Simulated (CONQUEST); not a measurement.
Runs of CONQUEST 1.3 on ZrGeSb. It takes space group P4/nmm (No. 129, tetragonal). Conventional cell: a = 3.822 Å, b = 3.822 Å, c = 8.715 Å, α = 90.00°, β = 90.00°, γ = 90.00°. Sb (site symmetry 4mm) is surrounded by 5 Zr at 2.96 to 3.16 Å and 4 Sb at 3.33 Å. Zr (site symmetry 4mm) is surrounded by 4 Ge at 2.89 Å and 5 Sb at 2.96 to 3.16 Å. Ge (site symmetry -4m2) is surrounded by 4 Ge at 2.70 Å and 4 Zr at 2.89 Å. The cell comes from a database or a generator and needn't be the stable form of this composition.

```csv
task,level,potentials or basis,cell,k mesh,smearing,gap on the mesh (eV),pressure (GPa),largest force (eV/Å)
density of states,AM05,"PseudoDojo NC PBEsol, DZP, grid cutoff 100 Ha",volume scaled by 1.08,5 × 5 × 2,fermi-dirac 0.027 eV,none,-,-
single point,PBE,"PseudoDojo NC PBE, DZP, grid cutoff 120 Ha",as given,7 × 7 × 3,fermi-dirac 0.05 eV,none,2.8,(a)
single point,PBE,"PseudoDojo NC PBE, DZP, grid cutoff 120 Ha","atoms moved at random, drawn with an rms of 0.05 Å",7 × 7 × 3,fermi-dirac 0.05 eV,none,3.0,0.49
single point,LDA,"PseudoDojo NC LDA, DZP, grid cutoff 80 Ha",edges of the box strained at random at fixed volume,6 × 6 × 3,fermi-dirac 0.1 eV,none,-3.5,0.12
```

Alike in all rows: no spin polarisation.

Question: Estimate the missing entries.

Answer: (a) 0.06.

Caveats: the basis of atomic orbitals isn't converged, which shifts pressures, moduli and gaps; the potentials were made for another functional, which shifts forces and pressure (some runs).

A k mesh can miss the band edges, and the runs leave out spin-orbit coupling on Ge, Sb, Zr.

A gap of «none» marks a metal or a gap under the smearing width.

Timing: 4 timed runs behind this took 39 s to 1.7 min of wall time each, on one thread of AMD EPYC 9R45 (Zen 5). Among them: LDA single point, 60 s; PBE single point (2 runs), 79 s to 1.7 min each. Launch command of the longest: `Conquest`. Each time covers all that its run computed. The hosts were shared with other jobs.
